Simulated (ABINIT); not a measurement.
Crystal: HfPd.

```
Hf Pd
1.0
     3.30558    0.00000    0.00000
     0.00000    3.30558    0.00000
     0.00000    0.00000    3.30558
Hf Pd
1 1
Cartesian
  0.0000 0.0000 0.0000
  1.6528 1.6528 1.6528
```

The cell comes from a database or a generator and needn't be the stable form of this composition.

Program: ABINIT 10.8.3 (patched build). Alike in all runs: no spin polarisation; cell as given; smearing fermi-dirac 0.05 eV.

Task: Order these runs on this cell by their pressure, lowest first.
A. level PBEsol; potentials or basis JTH PAW PBE v2.0; k mesh 5 × 5 × 5; cutoff (eV) 626; fine-grid cutoff 1224.51 eV; mesh quality coarse
B. level LDA; potentials or basis JTH PAW LDA v2.0; k mesh 8 × 8 × 8; cutoff (eV) 626; fine-grid cutoff 1224.51 eV; mesh quality not flagged
C. level BLYP; potentials or basis JTH PAW PBE v2.0; k mesh 8 × 8 × 8; cutoff (eV) 626; fine-grid cutoff 1224.51 eV; mesh quality not flagged
D. level r2SCAN; potentials or basis JTH PAW PBE v2.0; k mesh 6 × 6 × 6; cutoff (eV) 762; fine-grid cutoff 1360.57 eV; mesh quality not flagged
E. level PW91; potentials or basis JTH PAW PBE v2.0; k mesh 8 × 8 × 8; cutoff (eV) 626; fine-grid cutoff 1224.51 eV; mesh quality not flagged

Result: B (-8.1 GPa), A (-2.3 GPa), D (0.3 GPa), E (2.7 GPa), C (9.2 GPa).

Caveats: some runs use coarse meshes; the PAW data sets were made with another functional, which shifts forces and pressure a little (some runs).

Runs at the PBE level aren't shown here.

Wall-clock times with 2 atoms in the input: PBEsol single point, 43 s; LDA band structure, 92 s; PW91 band structure, 1.9 min; BLYP band structure, 2 min; r2SCAN single point, 2.3 min. They ran on one thread of Arm Neoverse V1. Launch command: `abinit run.abi > log 2>&1`. Each time covers all that its run computed. The hosts were shared with other jobs, which can slow a run.
